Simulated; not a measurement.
**LuAu: how the settings move a relaxation**

Question: which choices in the input matter for LuAu?

Method: reference: DFT, r2SCAN, all-electron LAPW, scalar-relativistic.

## (1) Starting point

It takes space group Pm-3m (No. 221, cubic). Conventional cell: a = 3.588 Å, b = 3.588 Å, c = 3.588 Å, α = 90.00°, β = 90.00°, γ = 90.00°. Lu (site symmetry m-3m) has 8 Au at 3.11 Å as nearest neighbours. Au (site symmetry m-3m) is surrounded by 8 Lu at 3.11 Å.

Structure file:

```xyz
2
Lattice="3.5875 0.0000 0.0000 0.0000 3.5875 0.0000 0.0000 0.0000 3.5875" Properties=species:S:1:pos:R:3 pbc="T T T"
Lu    1.7938    1.7938    1.7938
Au    0.0000    0.0000    0.0000
```

## (2) Reference

The input, input.yaml:

```yaml
crystal:
  lattice:
    - [3.5875108153, 0.0, 0.0]
    - [0.0, 3.5875108153, 0.0]
    - [0.0, 0.0, 3.5875108153]
  atoms:
    - { symbol: Lu, position: [0.5, 0.5, 0.5] }
    - { symbol: Au, position: [0.0, 0.0, 0.0] }
kpoints:
  mp_grid: { grid: [9, 9, 9] }
scf:
  occupations: { method: fermi_dirac, width: 0.05 }
hamiltonian:
  xc: r2scan
  pseudopotentials: { kind: all_electron, lapw: { basis_error: 0.001 } }
output:
  forces: true
  stress: true
relax:
  f_tol: 0.005
  max_steps: 80
  cell: {}
```

Command:

```console
$ dft run input.yaml --threads 1 --pin off --max-ram 2048MiB --backend cpu --events-out ev --progress --plain --runs-dir out
```

## (3) Variant: dr2_threshold 1.0e-09, hubbard.sites [{species: Au, l: d, u_eff: 3.0}], hubbard.double_counting amf

Changes to input.yaml since step 2:

```diff
@@ -12,2 +12,3 @@
   occupations: { method: fermi_dirac, width: 0.05 }
+  convergence: { dr2_threshold: 1.0e-09 }
 hamiltonian:
@@ -15,2 +16,3 @@
   pseudopotentials: { kind: all_electron, lapw: { basis_error: 0.001 } }
+  hubbard: { sites: [{ species: Au, l: d, u_eff: 3.0 }], double_counting: amf }
 output:
```

**Question.** What will these runs give? Wanted: for each run, ending; energy change; pressure; gap; force.

As calculated:

```tsv
run	ending	energy change	pressure (GPa)	gap (eV)	force (eV/Å)	cycles	time
reference	converged	0	0.0	0.00	0.00	42	2.6 min
1: dr2_threshold 1.0e-09, hubbard.sites [{species: Au, l: d, u_eff: 3.0}], hubbard.double_counting amf	converged	-0.2 meV/atom (U changed: no physical gain or loss)	0.0	0.00	0.00	54	3.6 min
```

Changing the convergence setting and Hubbard U hardly moves the energy: -0.2 meV/atom. Cost: 54 SCF cycles against 42, 3.6 min against 2.6 min. A changed U is a change of model: its shifts are not errors of convergence.

Hardware used for the timed runs behind this: one thread of Arm Neoverse N1. The hosts were shared with other jobs. The program was a development build.
